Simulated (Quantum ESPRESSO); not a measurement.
Wanted: the native input for a Quantum ESPRESSO 7.5 run.

- Task: single point
- Functional: BEEF-vdW
- Potentials or basis: SG15 PBE 1.2
- Cutoff: 952 eV
- Density cutoff: 3810 eV
- k mesh: 7 × 7 × 3
- Occupations: fermi-dirac, width 0.136 eV
- Spin: no spin polarisation
- Mixing beta: 0.5
- Most SCF iterations: 120
- SCF threshold: 8e-10 Ry

YZn:

```
Y Zn
1.0
     0.00000   -2.96299   -2.96299
    -2.96299    0.00000   -2.96299
     2.96299    2.96299   -5.92597
Y Zn
2 2
Cartesian
  0.0076 -0.0150 -5.9243
  0.0027 -2.9325 -2.9725
  -0.0166 0.0155 -8.8974
  0.0064 -0.0311 -2.9467
```

The cell comes from a database or a generator and needn't be the stable form of this composition.

These files were run (other wordings do the same):

pw.in

```
&CONTROL
  calculation = 'scf'
  prefix = 'pwscf'
  outdir = './tmp'
  pseudo_dir = './pseudo'
  tprnfor = .true.
  tstress = .true.
  disk_io = 'nowf'
/
&SYSTEM
  ibrav = 0
  nat = 4
  ntyp = 2
  ecutwfc = 70
  nbnd = 42
  input_dft = 'beef-vdw'
  occupations = 'smearing'
  smearing = 'fd'
  degauss = 0.00999582
/
&ELECTRONS
  conv_thr = 8d-10
  electron_maxstep = 120
  mixing_beta = 0.5
/
ATOMIC_SPECIES
Y     88.9058 Y_ONCV_PBE-1.2.upf
Zn    65.3800 Zn_ONCV_PBE-1.2.upf
CELL_PARAMETERS angstrom
   0.0000000000   -2.9629870000   -2.9629870000
  -2.9629870000    0.0000000000   -2.9629870000
   2.9629870000    2.9629870000   -5.9259740000
ATOMIC_POSITIONS crystal
Y      0.5042857900    0.4966877900    0.4992384200
Y      0.9932961700    0.0027013900    0.0035989600
Zn     0.7453737100    0.7562355400    0.7506194700
Zn     0.2570443300    0.2443752800    0.2465431500
K_POINTS automatic
7 7 3 0 0 0
```

Potentials or basis: SG15 PBE 1.2.

Run with:

```sh
$ OMP_NUM_THREADS=1 pw.x -in pw.in > pw.out
```

Results of the run:

```
Pressure               : 0.5 GPa
Largest force          : 0.187 eV/Å
Band gap on the k mesh : none (metal or under the smearing width)
```

Caveat: the k mesh is coarse; the potentials were made for another functional, which shifts forces and pressure.

Wall time 19 min on 1 thread of AMD EPYC 7R13 Processor (Zen 3), on a shared host, peak memory 1 GiB.
